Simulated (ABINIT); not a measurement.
CuO (Tenorite):

```
Cu O
1.0
     2.34465   -1.71340    0.00000
     2.34465    1.71340    0.00000
    -0.86055    0.00000    5.05944
Cu O
2 2
Cartesian
  0.7420 -0.8457 2.5297
  1.1723 0.8457 0.0000
  1.6421 0.2841 3.8133
  2.0724 -0.2841 1.2836
```

```yaml
Program: ABINIT 10.8.3 (patched build)
Task: single point
Functional: PBE
Potentials_or_basis: JTH PAW PBE v2.0
Cutoff: 707 eV
k_mesh: 10 × 10 × 5
Occupations: fermi-dirac, width 0.05 eV
Spin: no spin polarisation
```

On this cell: pressure 5.5 GPa; largest force 0.773 eV/Å; band gap on the k mesh none (metal or under the smearing width).

The same run follows on a disturbed copy (atoms moved at random, drawn with an rms of 0.05 Å):

```
CELL_PARAMETERS angstrom
2.34465 -1.71340 0.00000
2.34465 1.71340 0.00000
-0.86055 0.00000 5.05944
ATOMIC_POSITIONS crystal
Cu 0.50570 0.99000 0.49524
Cu 0.01154 0.50101 0.99728
O 0.40012 0.57752 0.76099
O 0.57635 0.41408 0.25814
```

Task: What does the disturbed cell give?

Result: The energy (extrapolated to zero smearing) moves by +19.8 meV/atom; pressure 6.4 GPa; largest force 1.604 eV/Å; band gap on the k mesh none (metal or under the smearing width).

Forces on the atoms (eV/Å):
```
Cu  -0.215  0.232  0.891
Cu  -1.142  0.531  0.827
O    0.926 -0.752 -1.071
O    0.430 -0.011 -0.646
```

Stress tensor (GPa, compression positive):
```
 6.86 -0.02 -2.84
-0.02  6.56  0.77
-2.84  0.77  5.67
```

Caveats: the run has no spin polarisation; semilocal functionals often make such compounds metallic where correlation or magnetic order opens a gap, which also shifts bond lengths.

Of two timed runs behind this (PBE single point; inputs of 4 atoms), the shorter took 5.6 min of wall time and the longer 10 min, on one thread of Arm Neoverse V2. Launch command: `abinit run.abi > log 2>&1`. The hosts were shared with other jobs, which can slow a run.
